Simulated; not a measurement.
# Two inputs for Na₂ZnH₈S₂O₁₂

Cell: a measured structure from the Crystallography Open Database (COD), its atoms then relaxed with PBE in this cell.

Space group P2_1/c (No. 14); a = 5.5075, b = 8.2127, c = 11.0559 Å, β = 99.96°.

| site | Wyckoff | site symmetry | x | y | z |
| --- | --- | --- | --- | --- | --- |
| Na | 4e | 1 | 0.1212 | 0.0761 | 0.3633 |
| Zn | 2a | -1 | 0.0000 | 0.0000 | 0.0000 |
| H7 | 4e | 1 | 0.7661 | 0.9459 | 0.1821 |
| H11 | 4e | 1 | 0.7807 | 0.1382 | 0.1577 |
| H15 | 4e | 1 | 0.3300 | 0.8005 | 0.1366 |
| H19 | 4e | 1 | 0.2377 | 0.7227 | 0.0096 |
| S | 4e | 1 | 0.3850 | 0.2888 | 0.1381 |
| O27 | 4e | 1 | 0.3658 | 0.2764 | 0.2726 |
| O31 | 4e | 1 | 0.2210 | 0.4188 | 0.0792 |
| O35 | 4e | 1 | 0.3268 | 0.1285 | 0.0765 |
| O39 | 4e | 1 | 0.6508 | 0.3270 | 0.1315 |
| O43 | 4e | 1 | 0.8790 | 0.0357 | 0.1661 |
| O47 | 4e | 1 | 0.1769 | 0.7822 | 0.0763 |

One atom of each set is listed.

Reference run. Level of theory: DFT, PBE, plane waves and PAW, scalar-relativistic, 420 eV cutoff, Γ-centred 4×3×2 k-points, Fermi–Dirac smearing 0.02 eV.

(1) The input is changed as follows: `kpoints.mp_grid.grid`: [4, 3, 2] → [3, 2, 2]; `scf.algorithm`: not typed → direct_min. What happens to V_zz (10²¹ V/m²) and η?

Results:

(1) 

```json
{"site": "Na", "V_zz reference": "-0.63", "η reference": "0.39", "V_zz changed": "-0.63", "η changed": "0.39"}
{"site": "Zn", "V_zz reference": "-2.79", "η reference": "0.76", "V_zz changed": "-2.79", "η changed": "0.76"}
{"site": "H7", "V_zz reference": "2.88", "η reference": "0.10", "V_zz changed": "2.88", "η changed": "0.10"}
{"site": "H15", "V_zz reference": "3.24", "η reference": "0.11", "V_zz changed": "3.24", "η changed": "0.11"}
{"site": "H19", "V_zz reference": "3.28", "η reference": "0.12", "V_zz changed": "3.28", "η changed": "0.12"}
{"site": "S", "V_zz reference": "-1.04", "η reference": "0.66", "V_zz changed": "-1.04", "η changed": "0.66"}
{"site": "O27", "V_zz reference": "13.57", "η reference": "0.01", "V_zz changed": "13.57", "η changed": "0.01"}
{"site": "O31", "V_zz reference": "13.17", "η reference": "0.06", "V_zz changed": "13.17", "η changed": "0.06"}
{"site": "O35", "V_zz reference": "14.08", "η reference": "0.12", "V_zz changed": "14.08", "η changed": "0.12"}
{"site": "O39", "V_zz reference": "13.52", "η reference": "0.10", "V_zz changed": "13.52", "η changed": "0.10"}
{"site": "O43", "V_zz reference": "-10.73", "η reference": "0.88", "V_zz changed": "-10.73", "η changed": "0.88"}
{"site": "O47", "V_zz reference": "-12.25", "η reference": "0.72", "V_zz changed": "-12.25", "η changed": "0.72"}
```

All printed values agree. The table leaves out 1 of the 13 sites, with |V_zz| up to 3.00; their tensors move by 0.01 at most along any direction. In the changed run the k-mesh is coarser than the standard one, yet the gradients stay close to the reference.

On the reference run: The lattice is static: at room temperature water may turn and average the couplings of its hydrogen. The entry's hydrogen positions were far off; the other atoms hardly move on relaxation.

Time and hardware: of two timed runs behind this (inputs of 50 atoms), the shorter needed 5.8 min of wall time and the longer 11 min, on one thread of Arm Neoverse V2. Launch command: `dft run input.yaml --threads 1 --pin off --max-ram 3072MiB --backend cpu --events-out ev --progress --plain --runs-dir out`. The hosts were shared, so the times are rough. The program was a development build.
